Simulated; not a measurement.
# PaO: equation of state

Aim: scale the cell of PaO up and down at fixed shape and fractional positions, and get the equilibrium volume and bulk modulus with LAPW, PAW and all-electron datasets made for the crystal.

Program: an electronic-structure code. Level of theory: DFT PBE, scalar-relativistic. These are calculated values, not measurements.

**1. The system as given**

It takes space group Fm-3m (No. 225, cubic). The conventional cell has a = 4.923 Å, b = 4.923 Å, c = 4.923 Å, α = 90.00°, β = 90.00°, γ = 90.00°. Pa (site symmetry m-3m) has 6 O at 2.46 Å as nearest neighbours. O (site symmetry m-3m) is surrounded by 6 Pa at 2.46 Å.

Coordinates:

```xyz
2
Lattice="0.0000 2.4613 2.4613 2.4613 0.0000 2.4613 2.4613 2.4613 0.0000" Properties=species:S:1:pos:R:3 pbc="T T T"
Pa    2.4613    2.4613    2.4613
O     0.0000    0.0000    0.0000
```

The cell is a deposited one (Crystallography Open Database entry 1537781); the temperature and pressure of the measurement aren't taken into account, and nothing was relaxed.

Atoms are numbered in the order of the input: Pa1, O2.

**2. Volume × 0.95, LAPW**

input.yaml

```yaml
crystal:
  lattice:
    - [0.0, 2.4195749902, 2.4195749902]
    - [2.4195749902, 0.0, 2.4195749902]
    - [2.4195749902, 2.4195749902, 0.0]
  atoms:
    - { symbol: Pa, position: [0.5, 0.5, 0.5] }
    - { symbol: O, position: [0.0, 0.0, 0.0] }
kpoints:
  mp_grid: { grid: [8, 8, 8] }
scf:
  occupations: { method: fermi_dirac, width: 0.03 }
hamiltonian:
  xc: pbe
  pseudopotentials: { kind: all_electron, lapw: { basis_error: 0.0005 } }
output:
  forces: true
  stress: true
  eigenvalues: true
```

What it wrote, cut to the lines that bear on the results:

```text
LAPW: plane waves up to 9.253 Å⁻¹, error target 5.0e-4 eV per atom; small_component_spin mean_spin; O in spheres of 1.055 Å, 8 of its electrons in bands, Dirac shells []; Pa in spheres of 1.365 Å, 45 of its electrons in bands, Dirac shells []
band count auto-derived: 36 (N_el = 53.0; filled up to band 27; 32 by the electrons, moments and atoms)
[...]
Pseudopotentials: kind: all_electron
Pseudopotential: Pa, LAPW, valence charge 45, Koelling and Harmon's equation, gaussian nucleus
Pseudopotential: O, LAPW, valence charge 8, Koelling and Harmon's equation, gaussian nucleus
Functional definition: PBE
[...]
Crystal: 2 atoms, lattice volume = 28.330 Å³
Basis set: ecut = 326.20161650283853 eV, 339 PW (Γ), exchange–correlation at level 2
Bands: 36, of which v1, the nominal top of the filled ones, is band 27 counted from 1 (26 counted from 0)
Symmetry: 48 space group operations
Space group: Fm-3m (ITA 225), of the structure as read, at distance tolerance 3.0e-5 Å
k-points: 29 of 512
[...]
SCF iter   1: F=—  HF=-741952.687031 eV  |F-HF|=—  |Δ(HF+E_count)|=         —  Δρ=1.05e-1  dr2=4.26e0  ethr=8.04e-3  ⟨swp⟩=2.0  Hψ=6274  notcnv=0
[...]
the basis was enlarged: its passes take 476.4 KiB over the memory plan, 1 of 1 planned eigensolver slots
[...]
SCF iter  10: F=-741949.242381 eV  HF=-741949.242381 eV  |F-HF|=4.48e-8  |Δ(HF+E_count)|=   1.39e-6  Δρ=8.24e-6  dr2=2.89e-8  ethr=4.68e-9  ⟨swp⟩=2.0  Hψ=3004  notcnv=0
[...]
SCF converged after 10 iterations
Free energy (F): -741949.242381 eV
[...]
E sigma→0 (E₀):  -741949.234454 eV
Entropy (-TS):   -0.015852 eV (-7.926 meV/atom)
Fermi energy:    27.537799 eV
[...]
--- Forces (eV/Å), atoms counted from 1 ---
  atom   1  Pa    -0.00000000     0.00000000    -0.00000000
  atom   2  O      0.00000000    -0.00000000    -0.00000000
[...]
--- Stress (GPa, compression-positive) ---
       12.313392       0.000000       0.000000
        0.000000      12.313392      -0.000000
        0.000000      -0.000000      12.313392
  P = ⅓ Tr σ = 12.3134 GPa (123.134 kbar)
--- Band table (eV; the first three rows and the last of 29) ---
[...]
```

Run time: 7.5 s. Hardware: 1 thread, shared host.

This run gives: pressure 12.31 GPa; no gap.

**3. Volume × 0.95, PAW**

input.yaml: that of step 2 with these lines changed.

```diff
@@ -14,3 +14,3 @@
   xc: pbe
-  pseudopotentials: { kind: all_electron, lapw: { basis_error: 0.0005 } }
+  pseudopotentials: { kind: paw }
 output:
@@ -19 +19,2 @@
   eigenvalues: true
+  efg: { contact_densities: true }
```

What it wrote, cut to the lines that bear on the results:

```text
band count auto-derived: 19 (N_el = 19.0; filled up to band 10; 14 by the electrons, moments and atoms)
Pa: output.efg is read without spin–orbit coupling, which moves field gradients at and beside such atoms by some per cent and up to a factor of two; PAW files take it under magnetization.noncollinear and magnetization.spin_orbit
[...]
Pseudopotentials: kind: paw
Pseudopotential: Pa, paw, valence charge 13, recommended cutoff 420 eV (normal)
Pseudopotential: O, paw, valence charge 6, recommended cutoff 420 eV (normal)
Functional definition: PBE
[...]
Crystal: 2 atoms, lattice volume = 28.330 Å³
Basis set: ecut = 420 eV, 537 PW (Γ), exchange–correlation on 48×48×48 points (8 copies of the dense FFT grid, shifted against one another)
Bands: 19, of which v1, the nominal top of the filled ones, is band 10 counted from 1 (9 counted from 0)
Symmetry: 48 space group operations
[...]
  atom   1  Pa     0.00000000     0.00000000     0.00000000
  atom   2  O     -0.00000000     0.00000000    -0.00000000
[...]
--- Stress (GPa, compression-positive) ---
       12.324492      -0.000000      -0.000000
       -0.000000      12.324492      -0.000000
       -0.000000       0.000000      12.324492
  P = ⅓ Tr σ = 12.3245 GPa (123.245 kbar)
--- PAW observables at the nuclei: V_zz in 10²¹ V/m², potentials from the cell's mean, atoms counted from 1 ---
  atom   1  Pa V_zz =    -0.000000   η = 0.0000   by run symmetry: forbidden
            electrostatic potential = -20823.910622 V   contact ρ = 33737666.509373 e/Å³
  atom   2  O  V_zz =    +0.000000   η = 0.0000   by run symmetry: forbidden
            electrostatic potential = -638.502553 V   contact ρ = 2158.312799 e/Å³
--- Band table (eV; the first three rows and the last of 29) ---
  k-point 0: bands = ["-20.9885", "0.2245", "3.5727", "3.5727", "3.5727", "14.9199", "14.9199", "14.9199", "20.3377", "20.9019", "21.4996", "21.4996", "21.4996", "23.2952", "23.2952", "23.2952", "23.8531", "23.8531", "23.8531"]
[...]
```

Run time: 2.6 s. Hardware: 1 thread, shared host.

In short: pressure 12.32 GPa; no gap.

**4. Volume × 0.95, crystal datasets**

input.yaml: that of step 3 with these lines changed.

```diff
@@ -14,3 +14,3 @@
   xc: pbe
-  pseudopotentials: { kind: paw }
+  pseudopotentials: { kind: all_electron, datasets: crystal }
 output:
```

What it wrote, cut to the lines that bear on the results:

```text
[...]
band count auto-derived: 22 (N_el = 19.0; filled up to band 10; 14 by the electrons, moments and atoms)
Pa: output.efg is read without spin–orbit coupling, which moves field gradients at and beside such atoms by some per cent and up to a factor of two; PAW files take it under magnetization.noncollinear and magnetization.spin_orbit
[...]
Pseudopotentials: kind: all_electron
Pseudopotential: Pa, paw, valence charge 23, recommended cutoff 340 eV (normal), Koelling and Harmon's equation, gaussian nucleus
Pseudopotential: O, paw, valence charge 6, recommended cutoff 340 eV (normal), Koelling and Harmon's equation, gaussian nucleus
Functional definition: PBE
[...]
Crystal: 2 atoms, lattice volume = 28.330 Å³
Basis set: ecut = 340 eV, 411 PW (Γ), exchange–correlation on 48×48×48 points (8 copies of the dense FFT grid, shifted against one another)
[...]
--- Stress (GPa, compression-positive) ---
       12.314209      -0.000000       0.000000
        0.000000      12.314209      -0.000000
        0.000000       0.000000      12.314209
  P = ⅓ Tr σ = 12.3142 GPa (123.142 kbar)
  It holds what live shells' own plane waves past their cutoff add
--- PAW observables at the nuclei: V_zz in 10²¹ V/m², potentials from the cell's mean, atoms counted from 1 ---
  atom   1  Pa V_zz =    -0.000000   η = 0.0000   by run symmetry: forbidden
            electrostatic potential = -20823.932412 V   contact ρ = 33706817.048033 e/Å³
  atom   2  O  V_zz =    -0.000000   η = 0.0000   by run symmetry: forbidden
            electrostatic potential = -638.533178 V   contact ρ = 2158.844097 e/Å³
--- Band table (eV; the first three rows and the last of 29) ---
  k-point 0: bands = ["-14.9637", "6.2507", "9.5983", "9.5983", "9.5983", "20.9443", "20.9443", "20.9443", "26.3622", "26.9270", "27.5218", "27.5218", "27.5218", "29.3193", "29.3193", "29.3193", "29.8776", "29.8776", "29.8776", "30.8716"]
[...]
```

Wall time 5.2 s (1 thread, shared host).

Read from it: pressure 12.31 GPa; no gap.

**5. Volume × 0.975, LAPW**

input.yaml

```yaml
crystal:
  lattice:
    - [0.0, 2.4406158288, 2.4406158288]
    - [2.4406158288, 0.0, 2.4406158288]
    - [2.4406158288, 2.4406158288, 0.0]
  atoms:
    - { symbol: Pa, position: [0.5, 0.5, 0.5] }
    - { symbol: O, position: [0.0, 0.0, 0.0] }
kpoints:
  mp_grid: { grid: [8, 8, 8] }
scf:
  occupations: { method: fermi_dirac, width: 0.03 }
hamiltonian:
  xc: pbe
  pseudopotentials: { kind: all_electron, lapw: { basis_error: 0.0005 } }
output:
  forces: true
  stress: true
  eigenvalues: true
```

What it wrote, cut to the lines that bear on the results:

```text
LAPW: plane waves up to 9.165 Å⁻¹, error target 5.0e-4 eV per atom; small_component_spin mean_spin; O in spheres of 1.065 Å, 8 of its electrons in bands, Dirac shells []; Pa in spheres of 1.376 Å, 45 of its electrons in bands, Dirac shells []
band count auto-derived: 36 (N_el = 53.0; filled up to band 27; 32 by the electrons, moments and atoms)
[...]
Pseudopotentials: kind: all_electron
Pseudopotential: Pa, LAPW, valence charge 45, Koelling and Harmon's equation, gaussian nucleus
Pseudopotential: O, LAPW, valence charge 8, Koelling and Harmon's equation, gaussian nucleus
Functional definition: PBE
[...]
Crystal: 2 atoms, lattice volume = 29.076 Å³
Basis set: ecut = 320.0064052194792 eV, 339 PW (Γ), exchange–correlation at level 2
Bands: 36, of which v1, the nominal top of the filled ones, is band 27 counted from 1 (26 counted from 0)
Symmetry: 48 space group operations
[...]
SCF iter   1: F=—  HF=-741952.748728 eV  |F-HF|=—  |Δ(HF+E_count)|=         —  Δρ=1.04e-1  dr2=4.30e0  ethr=8.12e-3  ⟨swp⟩=2.0  Hψ=6208  notcnv=0
[...]
the basis was enlarged: its passes take 536.0 KiB over the memory plan, 1 of 1 planned eigensolver slots
[...]
SCF iter  11: F=-741949.284721 eV  HF=-741949.284721 eV  |F-HF|=6.86e-8  |Δ(HF+E_count)|=   8.38e-9  Δρ=9.27e-6  dr2=3.30e-8  ethr=2.31e-10  ⟨swp⟩=2.0  Hψ=3008  notcnv=0
[...]
SCF converged after 11 iterations
Free energy (F): -741949.284721 eV
[...]
E sigma→0 (E₀):  -741949.276426 eV
Entropy (-TS):   -0.016588 eV (-8.294 meV/atom)
Fermi energy:    26.816288 eV
[...]
--- Forces (eV/Å), atoms counted from 1 ---
  atom   1  Pa    -0.00000000     0.00000000    -0.00000000
  atom   2  O      0.00000000    -0.00000000     0.00000000
[...]
--- Stress (GPa, compression-positive) ---
        6.034257      -0.000000       0.000000
       -0.000000       6.034257      -0.000000
        0.000000      -0.000000       6.034257
  P = ⅓ Tr σ = 6.0343 GPa (60.343 kbar)
--- Band table (eV; the first three rows and the last of 29) ---
[...]
```

It took 8 s on 1 thread, shared host.

Read from it: pressure 6.03 GPa; no gap.

**6. Volume × 0.975, PAW**

input.yaml: that of step 5 with these lines changed.

```diff
@@ -14,3 +14,3 @@
   xc: pbe
-  pseudopotentials: { kind: all_electron, lapw: { basis_error: 0.0005 } }
+  pseudopotentials: { kind: paw }
 output:
@@ -19 +19,2 @@
   eigenvalues: true
+  efg: { contact_densities: true }
```

What it wrote, cut to the lines that bear on the results:

```text
band count auto-derived: 19 (N_el = 19.0; filled up to band 10; 14 by the electrons, moments and atoms)
Pa: output.efg is read without spin–orbit coupling, which moves field gradients at and beside such atoms by some per cent and up to a factor of two; PAW files take it under magnetization.noncollinear and magnetization.spin_orbit
[...]
Pseudopotentials: kind: paw
Pseudopotential: Pa, paw, valence charge 13, recommended cutoff 420 eV (normal)
Pseudopotential: O, paw, valence charge 6, recommended cutoff 420 eV (normal)
Functional definition: PBE
[...]
Crystal: 2 atoms, lattice volume = 29.076 Å³
Basis set: ecut = 420 eV, 537 PW (Γ), exchange–correlation on 48×48×48 points (8 copies of the dense FFT grid, shifted against one another)
Bands: 19, of which v1, the nominal top of the filled ones, is band 10 counted from 1 (9 counted from 0)
Symmetry: 48 space group operations
[...]
  atom   1  Pa     0.00000000    -0.00000000     0.00000000
  atom   2  O     -0.00000000     0.00000000     0.00000000
[...]
--- Stress (GPa, compression-positive) ---
        6.047404       0.000000       0.000000
        0.000000       6.047404      -0.000000
        0.000000      -0.000000       6.047404
  P = ⅓ Tr σ = 6.0474 GPa (60.474 kbar)
--- PAW observables at the nuclei: V_zz in 10²¹ V/m², potentials from the cell's mean, atoms counted from 1 ---
  atom   1  Pa V_zz =    +0.000000   η = 0.0000   by run symmetry: forbidden
            electrostatic potential = -20823.114350 V   contact ρ = 33737652.657004 e/Å³
  atom   2  O  V_zz =    +0.000000   η = 0.0000   by run symmetry: forbidden
            electrostatic potential = -637.790409 V   contact ρ = 2158.310286 e/Å³
--- Band table (eV; the first three rows and the last of 29) ---
  k-point 0: bands = ["-21.5543", "-0.2305", "2.9335", "2.9335", "2.9335", "14.4645", "14.4645", "14.4645", "19.8262", "20.1689", "20.9533", "20.9533", "20.9533", "22.6439", "22.6439", "22.6439", "23.1680", "23.1680", "23.1680"]
[...]
```

It took 2.6 s on 1 thread, shared host.

Result: pressure 6.05 GPa; no gap.

[end of part 1 of 2]
